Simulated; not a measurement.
# Two inputs for Li6PS5Cl

Cell: a Materials Project structure (computed, not necessarily an observed phase), atoms as given.

Space group F-43m (No. 216); a = 10.2795 Å.

| site | Wyckoff | site symmetry | x | y | z |
| --- | --- | --- | --- | --- | --- |
| Li | 24g | 2.mm | 0.7500 | 0.2500 | 0.9769 |
| P | 4b | -43m | 0.5000 | 0.5000 | 0.5000 |
| S8 | 16e | .3m | 0.6155 | 0.6155 | 0.6155 |
| S12 | 4c | -43m | 0.7500 | 0.2500 | 0.7500 |
| Cl | 4a | -43m | 0.0000 | 0.0000 | 0.0000 |

One atom of each set is listed; the run and its k-mesh use a cell of 13 atoms with edges of 7.27, 7.27, 7.27 Å.

Reference run. All values are calculated (DFT, PBE, plane waves and PAW, scalar-relativistic, 420 eV cutoff, Γ-centred 5×5×5 k-points, Fermi–Dirac smearing 0.02 eV), not measured.

(1) The input is changed as follows: `hamiltonian.xc`: pbe → lda. What happens to V_zz (10²¹ V/m²) and η?

Answers

(1) 

```
site  V_zz reference  η reference  V_zz changed  η changed
  Li            0.21         0.41          0.20       0.41
  S8            20.4         0.00          20.2       0.00
```

The largest change of V_zz is on S8, from 20.4 to 20.2. In per cent, |V_zz| changes by -1 on S (all sites that start above 0.5). Sites without a gradient aren't listed. SCF iterations: 7 and 8.

On the reference run: With these PAW files V_zz is typically within 2 to 3 % of all-electron values, but misses above 10 % occur on Li.

Run times: two timed runs behind this (inputs of 13 atoms) needed 16 s of wall time each, on one thread of Arm Neoverse V1. Launch command: `dft run input.yaml --threads 1 --pin off --max-ram 2560MiB --backend cpu --events-out ev --progress --plain --runs-dir out`. The hosts were shared with other jobs. The program was a development build.
